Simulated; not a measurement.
Crystal: PIr2.

```xyz
3
Lattice="0.0000 2.7675 2.7675 2.7675 0.0000 2.7675 2.7675 2.7675 0.0000" Properties=species:S:1:pos:R:3 pbc="T T T"
Ir    4.1513    4.1513    4.1513
Ir    1.3838    1.3838    1.3838
P     0.0000    0.0000    0.0000
```

- Program: an electronic-structure code
- Task: relaxation of cell and atoms
- Functional: revPBE
- Dispersion: D3(BJ)
- Potentials or basis: built-in PAW
- Cutoff: 420 eV (not typed: the program's choice for these potentials)
- k mesh: 8 × 8 × 8
- Occupations: fermi-dirac, width 0.05 eV
- Spin: no spin polarisation

At the start: volume 14.13 Å³/atom.

Problem. Where does the relaxation end?

Solution. It ends after 4 steps and the volume is 13.93 Å³/atom (-1.4 %); space group Fm-3m (No. 225, to 0.05 Å).

The path:
```tsv
step	energy change (eV)	largest force (eV/Å)	volume (Å³)
1	0.0000	0.0000	42.39
2	-0.0075	0.0000	41.58
3	-0.0084	0.0000	41.80
4	-0.0082	0.0000	41.80
```

Final structure:
```
Ir P
1.0
     0.00000    2.75449    2.75449
     2.75449    0.00000    2.75449
     2.75449    2.75449    0.00000
Ir P
2 1
Direct
  0.75000 0.75000 0.75000
  0.25000 0.25000 0.25000
  0.00000 0.00000 0.00000
```

Caveat: the plane-wave basis is chosen anew once the cell has moved, so the energies of steps on either side of that aren't comparable; the PAW data sets come from PBE, with cores solved anew for the run's functional, which leaves a small shift of forces and pressure.

The revPBE+D3(BJ) cell relaxation behind this (3 atoms in its input) took 3 s of wall time on 2 threads of AMD EPYC 7R43 (Zen 3), with a peak memory of 0.36 GiB. Command: `dft run input.yaml --threads 2 --pin off --max-ram 5632MiB --backend cpu --events-out ev --progress --plain --runs-dir out`. The host was shared, and the program was a development build.
